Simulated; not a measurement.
# ThB2Ir3 under changes of volume

One of the cells (14.119 Å³/atom); the others are scaled copies at fixed shape and fractional positions:

```
Th Ir B
1.0
     5.48509    0.00000    0.00000
    -2.74254    4.75022    0.00000
     0.00000    0.00000    3.25139
Th Ir B
1 3 2
Direct
  0.00000 0.00000 0.00000
  0.00000 0.50000 0.50000
  0.50000 0.50000 0.50000
  0.50000 0.00000 0.50000
  0.66667 0.33333 0.00000
  0.33333 0.66667 0.00000
```

```yaml
Program: an electronic-structure code
Functional: PBEsol
Dispersion: D3(BJ)-ATM
Potentials_or_basis: built-in PAW earlier set
Cutoff: "710 eV (not typed: the program's choice for these potentials)"
k_mesh: 6 × 6 × 8
Occupations: gaussian, width 0.05 eV
Spin: no spin polarisation
```

| volume (Å³/atom) | energy over the lowest point (meV/atom) | pressure (GPa) |
| --- | --- | --- |
| 13.289 | 1.35 | 3.9 |
| 13.566 | 0.00 | -2.2 |
| 13.843 | 8.52 | -7.6 |
| 14.119 | ? | ? |
| 14.396 | 51.12 | -16.7 |
| 14.673 | 83.43 | -20.6 |

**Question.** What does the run at 14.119 Å³/atom give?

**Answer.** Energy over the lowest point 25.86 meV/atom; pressure -12.4 GPa.

Worked out: A Birch-Murnaghan fit of order 3 (a polynomial in V^(-2/3)) to the other rows has its minimum at 13.46 Å³/atom with B0 = V·E''(V) = 290 GPa and B' = 4.5 at fixed shape and positions, which overstates the stiffness. It gives 25.85 meV/atom at 14.119 Å³/atom, against the run's 25.86, and -dE/dV = -12.4 GPa, against -12.4.

Energies are extrapolated to zero smearing.

Caveats: pairwise dispersion overbinds metals, which lowers pressure and volume; the PAW data sets come from PBE, with cores solved anew for the run's functional, which leaves a small shift of forces and pressure.

Time and hardware: 6 timed runs behind this (inputs of 6 atoms) took 22 to 31 s of wall time each (median 24 s), on 2 threads of Arm Neoverse V1. Launch command: `dft run input.yaml --threads 2 --pin off --max-ram 5120MiB --backend cpu --events-out ev --progress --plain --runs-dir out`. The hosts were shared with other jobs. The program was a development build.
